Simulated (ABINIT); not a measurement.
Li2O:

```
O Li
1.0
     0.00000    2.32685    2.32685
     2.32685    0.00000    2.32685
     2.32685    2.32685    0.00000
O Li
1 2
Direct
  0.00000 0.00000 0.00000
  0.25000 0.25000 0.25000
  0.75000 0.75000 0.75000
```

The cell comes from a database or a generator and needn't be the stable form of this composition.

Base run:

* Program: ABINIT 10.8.3 (patched build)
* Functional: SOGGA
* Potentials or basis: JTH PAW PBE v2.0
* Cutoff: 626 eV
* k mesh: 10 × 10 × 10
* Occupations: fermi-dirac, width 0.05 eV
* Spin: no spin polarisation

Its results: band gap on the k mesh 4.67 eV, indirect (least direct gap 4.87 eV); pressure -4.2 GPa.

**Question.** After a change of settings the same cell gave: band gap on the k mesh 4.97 eV, indirect (least direct gap 5.11 eV); pressure -1.9 GPa. Which change was it?
A. functional from SOGGA to AM05
B. functional from SOGGA to rPW86PBE
C. functional from SOGGA to PBEsol; k mesh from 10 × 10 × 10 to 6 × 6 × 6
D. functional from SOGGA to PW91

**Answer.** D.

PW91 binds less tightly than SOGGA, so the same cell stands under more pressure.

Caveats: the PAW data sets were made with another functional, which shifts forces and pressure a little.

Runs at the PBE level aren't shown here.

Time and hardware: 8 timed runs behind this (inputs of 3 atoms) needed 15 to 76 s of wall time each (median 43 s), on one thread of Arm Neoverse V1. Of these: PBEsol single point, 15 s; AM05 band structure, 41 s; PW91 band structure, 41 s; SOGGA band structure, 45 s; rPW86PBE band structure, 54 s. The times give a sense of scale, and aren't a controlled comparison. The hosts were shared, so the times are rough.
